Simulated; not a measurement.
## A run on GeSe2 that went wrong

Someone meant to compute GeSe2 with PBE, plane waves and PAW and wrote this input.

```yaml
crystal:
  lattice:
    - [-2.9683150457, 2.9683150457, 4.7856540259]
    - [2.9683150457, -2.9683150457, 4.7856540259]
    - [2.9683150457, 2.9683150457, -4.7856540259]
  atoms:
    - { symbol: Ge, position: [0.75, 0.25, 0.5] }
    - { symbol: Ge, position: [0.0, 0.0, 0.0] }
    - { symbol: Se, position: [0.63704322, 0.625, 0.51204322] }
    - { symbol: Se, position: [0.875, 0.36295678, 0.98795678] }
    - { symbol: Se, position: [0.11295678, 0.125, 0.48795678] }
basis:
  ecutwfc: 420
kpoints:
  mp_grid: { grid: [6, 6, 6] }
hamiltonian:
  xc: pbe
scf:
  occupations: { method: fixed }
output:
  forces: true
  stress: true
  eigenvalues: true
```

Command:

```bash
dft run input.yaml --threads 1 --pin off --max-ram 2560MiB --backend cpu --events-out ev --progress --plain --runs-dir out
```

From the log (HF is the Harris–Foulkes energy, dr2 the density residual in eV):

```text
Pseudopotential: Ge, paw, valence charge 14, recommended cutoff 420 eV (normal)
Pseudopotential: Se, paw, valence charge 16, recommended cutoff 420 eV (normal)
Crystal: 5 atoms, lattice volume = 168.664 Å³
Basis set: ecut = 420 eV, 3283 PW (Γ), exchange–correlation on 90×90×90 points (8 copies of the dense FFT grid, shifted against one another)
Bands: 46, of which v1, the nominal top of the filled ones, is band 38 counted from 1 (37 counted from 0)
Symmetry: 2 space group operations
Space group: C2 (ITA 5), of the structure as read, at distance tolerance 5.5e-5 Å
k-points: 68 of 216 (time reversal used)
Initial density: superposition of atomic densities, corrected by the library's trained network
SCF iter   1: HF=-24996.991797 eV  Δρ=2.54e-3  dr2=1.59e-2
SCF iter   2: HF=-24996.988378 eV  Δρ=1.16e-3  dr2=2.36e-3
SCF iter   3: HF=-24996.988464 eV  Δρ=4.20e-4  dr2=3.60e-4
SCF iter   4: HF=-24996.988527 eV  Δρ=1.35e-4  dr2=5.05e-5
SCF iter   5: HF=-24996.988594 eV  Δρ=5.17e-5  dr2=7.61e-6
SCF iter   6: HF=-24996.988601 eV  Δρ=2.06e-5  dr2=1.16e-6
SCF iter   7: HF=-24996.988601 eV  Δρ=7.02e-6  dr2=1.54e-7
SCF iter   8: F=-24996.988602 eV  HF=-24996.988602 eV  Δρ=1.98e-6  dr2=1.44e-8
SCF 1 converged in 8 iterations: F = -24996.988602 eV  dr2 = 1.44e-8
SCF converged after 8 iterations
Free energy (F): -24996.988602 eV
E sigma→0 (E₀):  -24996.988602 eV
Fermi energy:    4.358522 eV
--- Forces (eV/Å), atoms counted from 1 ---
  atom   1  Ge    -0.30781204    -0.72524837    -0.78814412
  atom   2  Ge    -0.30781204     0.72524837     0.78814412
  atom   3  Se    -0.03509527    -0.28207603     0.02489300
  atom   4  Se     0.68580641     0.00000000    -0.00000000
  atom   5  Se    -0.03509527     0.28207603    -0.02489300
--- Stress (GPa, compression-positive) ---
        2.369098       0.000000      -0.000000
        0.000000       0.408848      -1.216655
       -0.000000      -1.216655       0.886796
  P = ⅓ Tr σ = 1.2216 GPa (12.216 kbar)
```

Question: What is the cause?
A. A cutoff meant in rydberg typed as eV
B. An atom left out of the cell, with fixed occupations
C. Too few SCF iterations allowed
D. A key that the program doesn't know
E. No spin polarisation on a magnet

Answer: B. The atom list is one short of the formula. What is left is another system, which needn't have the even electron count and the gap that fixed occupations assume. The cure is the whole cell.

Mended input, as a difference:

```diff
 crystal:
   atoms:
+    - { symbol: Se, position: [0.375, 0.88704322, 0.01204322] }
 scf:
-  occupations: { method: fixed }
+  occupations: { method: gaussian, width: 0.02 }
```

Result of the mended run: a largest force of 0.293 eV/Å, a gap on the mesh of 1.66 eV. The faulty run also carried warnings: band overlap at count; metallic iterate.

The mended run took 29 s on 1 thread of Arm Neoverse V2 (shared host), peak memory 0.5 GiB.